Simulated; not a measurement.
**Bands of YCu$_{5}$**

```yaml
crystal:
  lattice:
    - [5.00500, 0.00000, 0.00000]
    - [-2.50250, 4.33446, 0.00000]
    - [0.00000, 0.00000, 4.09700]
  atoms:
    - { symbol: Y, position: [0.00000, 0.00000, 0.00000] }
    - { symbol: Cu, position: [0.50000, 0.00000, 0.50000] }
    - { symbol: Cu, position: [0.50000, 0.50000, 0.50000] }
    - { symbol: Cu, position: [0.00000, 0.50000, 0.50000] }
    - { symbol: Cu, position: [0.33333, 0.66667, 0.00000] }
    - { symbol: Cu, position: [0.66667, 0.33333, 0.00000] }
```

Atom numbers follow the list: Y1, Cu2, Cu3, Cu4, Cu5, Cu6.

The conventional cell has a = 5.005 Å, b = 5.005 Å, c = 4.097 Å, α = 90.00°, β = 90.00°, γ = 120.00°. Y (atom 1) has 18 Cu at 2.89 to 3.23 Å as nearest neighbours. Cu (atom 2) has 8 Cu at 2.50 to 2.51 Å as nearest neighbours. Cu (atom 5) is surrounded by 6 Cu at 2.51 Å.

The cell is COD entry 2106139, as deposited and not checked against the literature; nothing was relaxed.

All numbers below come from DFT, PBE, all-electron LAPW, scalar-relativistic.

Sampling and basis: a Γ-centred 8×8×8 k mesh, Fermi–Dirac smearing of 0.05 eV, basis error target 1 meV/atom, no spin polarisation.

Points in fractions of the reciprocal vectors of this cell: Γ (0, 0, 0), M (0.5, 0, 0), K (0.333, 0.333, 0), A (0, 0, 0.5), L (0.5, 0, 0.5), H (0.333, 0.333, 0.5). The path joins them by straight lines in the order Γ–M–K–Γ–A–L–H–A–L; legs that retrace an earlier one aren't tabulated. Energies are in eV from the Fermi level.

(1) List the levels at M between -14 and 7 eV.

(2) List the levels at A between -14 and 7 eV.

(3) List the levels at K between -14 and 7 eV.

(4) What is the band gap?

## Answers

(1) -6.85, -6.15, -4.29, -4.14, -4.00, -3.99, -3.95, -3.84, -3.71, -3.59, -3.56, -3.44, -3.34, -3.15, -2.96, -2.90, -2.77, -2.64, -2.58, -2.51, -2.49, -2.46, -2.44, -2.38, -2.34, -2.28, -1.69, -0.85, -0.03, 0.83, 1.57, 2.01, 2.90, 4.33, 4.37, 5.20, 6.17, 6.76.

(2) -6.45, -5.99, -4.87, -4.43 (×2), -3.90, -3.74 (×2), -3.48 (×2), -3.23 (×2), -3.18 (×2), -3.16, -3.14, -2.72 (×2), -2.40, -2.28 (×2), -2.11 (×2), -2.09, -1.67 (×2), -1.58, -0.73 (×2), -0.13, 0.14 (×2), 3.99, 4.19, 4.74 (×2), 6.10, 6.37 (×2).

(3) -6.35 (×2), -4.31, -4.20 (×2), -3.97, -3.91, -3.79 (×2), -3.54, -3.44, -3.41 (×2), -3.20 (×2), -2.75 (×2), -2.67, -2.55 (×2), -2.53, -2.51, -2.43 (×2), -2.25 (×2), -1.81, -1.69, 0.83, 1.60 (×2), 1.77 (×2), 5.45 (×2), 6.02 (×2), 6.54 (×2), 6.87.

(4) none: bands cross the Fermi level, a metal.

Time and hardware: the run behind this (6 atoms in its input) needed 2.2 min on 2 threads (processor not recorded). The program was a development build.
